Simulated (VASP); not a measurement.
# BaO (P6_3/mmc) in VASP: settings compared, part 2 of 2

VASP 6.6.1.

**5. The runs side by side**

```tsv
screening parameter	gap on the mesh (eV)	pressure (GPa)
0.3	3.42	-0.3
0.4	3.22	-0.2
0.6	2.94	0.0
```

Alike in all rows: task single point; level HSE(alpha, omega); potentials or basis VASP PAW PBE potentials, release 64 (Ba_sv, O); no spin polarisation; cell as given; k mesh 4 × 4 × 2; cutoff (eV) 520; smearing fermi-dirac 0.05 eV; the mesh is coarse, so values aren't converged.

Caveats: all runs use coarse meshes; the PAW data sets were made with another functional, which shifts forces and pressure a little; spin-orbit coupling is left out, which moves the levels of the heavy elements.

Absolute energies hang on the potentials; compare differences alone.

Run times: 3 timed runs behind this (HSE(alpha single point; inputs of 4 atoms) took 3.6 to 3.8 min of wall time each, on one MPI rank of Intel Xeon Platinum 8559C (Emerald Rapids). The hosts were shared with other jobs.
